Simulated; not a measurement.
## One structure, 3 elements: VN, NbN, TaN

Plane-wave DFT with scalar-relativistic PAW potentials, cutoff 420 eV, Γ-centred meshes chosen by cell and gap, Gaussian smearing with energies taken to zero width. Every cell was relaxed (cell and atoms) in a run of its own, within the symmetry of its start. Functional: PBE.

All members share space group I4_1md and the same sites; only the element on one set of sites changes (V, Nb, Ta). Members needn't be the stable form of their composition. Energies over the elements, where given, are against the elements' standard states in the same functional (H₂, N₂, O₂ and halogens uncorrected, Hg as a solid). The first member:

Space group I4_1md (No. 109). a = 2.684 Å, b = 2.684 Å, c = 9.537 Å, α = 90.00°, β = 90.00°, γ = 90.00°
```tsv
atom	site	symmetry	x	y	z
V	4a	2mm.	0.5000	0.5000	0.0001
N	4a	2mm.	0.0000	0.0000	0.0825
```

| compound | V (Å³/atom) | a (Å) | c (Å) | gap on mesh (eV) | energy over elements (eV/atom) |
| --- | --- | --- | --- | --- | --- |
| VN | 8.59 | 2.684 | 9.537 | 0.08 | -1.137 |
| TaN | 10.93 | 2.915 | 10.288 | 0.71 | -1.101 |

**Question.** Predict the member with Nb.

**Answer.** V (Å³/atom) 10.95, a (Å) 2.912, c (Å) 10.334, gap on mesh (eV) 0.35, energy over elements (eV/atom) -1.104. Interpolating linearly in period between V and Ta would give 9.76 Å³/atom (10.9 % too small) and a gap of 0.40 eV, with -1.119 eV/atom over the elements. Over the whole series the volume has no steady trend down the group (least for V); the gap widens; binding against the elements weakens. Ta is no larger than Nb here (10.93 against 10.95 Å³/atom), as one expects from the lanthanide contraction and relativistic shrinking of 6s.

Spin-orbit coupling is left out, which matters for the bands of heavy elements.

Timing: 7 timed runs behind this needed 4 s to 2.8 min of wall time each (median 5.4 s), on one thread of various Arm Neoverse and Intel Xeon processors (where recorded). Launch command of the longest: `dft run input.yaml --threads 1 --pin off --max-ram 2560MiB --backend cpu --events-out ev --progress --plain --runs-dir out`. Some hosts were shared with other jobs. The program was a development build.
